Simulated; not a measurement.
## NaHg2 (P6/mmm)

Method: DFT PBEsol, scalar-relativistic, plane waves, PAW.

Settings: cutoff 420 eV, Γ-centred mesh 12×12×14 on the computed 3-atom cell, Gaussian smearing of 0.10 eV; no spin polarisation.

The structure is relaxed at this level of theory with its symmetry kept. Whether it is the stable form of this composition wasn't checked.

The structure is hexagonal, space group P6/mmm (No. 191). The conventional cell has a = 5.052 Å, b = 5.052 Å, c = 3.157 Å, α = 90.00°, β = 90.00°, γ = 120.00°. Around Na (site symmetry 6/mmm) lie 2 Na at 3.16 Å and 12 Hg at 3.32 Å. Around Hg (site symmetry -6m2) lie 5 Hg at 2.92 to 3.16 Å and 6 Na at 3.32 Å.

```
Volume per atom                                                                       : 23.26 Å³
Formation energy from the elements' standard states (Br, Hg as crystals; uncorrected) : -0.267 eV/atom
Kohn–Sham band gap                                                                    : none (metal)
Density of states at the Fermi level                                                  : 0.93 states/eV per cell
Bulk modulus                                                                          : 33 GPa
Its pressure derivative                                                               : 6.7
Bader charges (e)                                                                     : Na (1 in the cell) 0.79, Hg (2 in the cell) -0.39
```

Spin-orbit coupling is left out, which matters for the bands of heavy elements.

Time and hardware: 11 of the runs behind this needed 2.2 s to 1.9 min of wall time each (median 78 s), on 1 to 4 threads of Arm Neoverse N1 or Arm Neoverse V1 (where recorded). For example: PBEsol fixed-volume relaxation (7 runs), 75 s to 1.9 min each on one thread; PBEsol single point, 1.8 min on one thread. The times give a sense of scale, and aren't a controlled comparison. Some hosts were shared, so the times are rough. The program was a development build.
